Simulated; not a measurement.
Stability of a relaxed cell of MgIn2S4

Atoms and cell were relaxed at zero pressure (2.5 % in volume from the start). The relaxed cell:

```yaml
crystal:
  lattice:
    - [0.00000, 5.44587, 5.44587]
    - [5.44587, 0.00000, 5.44587]
    - [5.44587, 5.44587, 0.00000]
  atoms:
    - { symbol: Mg, position: [0.00000, 0.00000, 0.00000] }
    - { symbol: Mg, position: [0.25000, 0.25000, 0.25000] }
    - { symbol: In, position: [0.62500, 0.62500, 0.62500] }
    - { symbol: In, position: [0.12500, 0.62500, 0.62500] }
    - { symbol: In, position: [0.62500, 0.62500, 0.12500] }
    - { symbol: In, position: [0.62500, 0.12500, 0.62500] }
    - { symbol: S, position: [0.38212, 0.38212, 0.38212] }
    - { symbol: S, position: [0.39635, 0.86788, 0.86788] }
    - { symbol: S, position: [0.38212, 0.38212, 0.85365] }
    - { symbol: S, position: [0.86788, 0.39635, 0.86788] }
    - { symbol: S, position: [0.85365, 0.38212, 0.38212] }
    - { symbol: S, position: [0.86788, 0.86788, 0.86788] }
    - { symbol: S, position: [0.38212, 0.85365, 0.38212] }
    - { symbol: S, position: [0.86788, 0.86788, 0.39635] }
```

Space group Fd-3m (No. 227); conventional cell a = 10.892 Å, b = 10.892 Å, c = 10.892 Å, α = 90.00°, β = 90.00°, γ = 90.00°.

All energies were calculated with an electronic-structure code (PBE; 420 eV; 4×4×4 Γ-centred mesh; fermi-dirac occupations of width 0.100 eV). Spin: none; no U, no spin-orbit coupling.

Q: Where does it lie against the elements?

A: -0.823 eV an atom at 0 K against the elements' lowest computed crystals and the free molecules of gases, with no empirical correction.

Q: Is it stable against splitting into other phases?

A: Among the phases that we computed and relaxed alike, the lowest mixture with other formulas is 71 % In₂S₃ + 29 % MgS (shares of atoms). The cell lies 9 meV an atom below it, too near to call.

The start was: a database entry at a slightly scaled volume.

Caveats: differences under 20 meV an atom lie within the error of meshes and cutoff; the relaxation keeps the start's symmetry, so a distorted cell may lie lower.

The run behind this (14 atoms in its input) needed 2.7 min of wall time on 2 threads of Arm Neoverse N1, with a peak memory of 0.8 GiB. Launch command: `dft run input.yaml --threads 2 --pin off --max-ram 3584MiB --backend cpu --events-out ev --progress --plain --runs-dir out`. The host was shared, so the time is rough. The program was a development build.
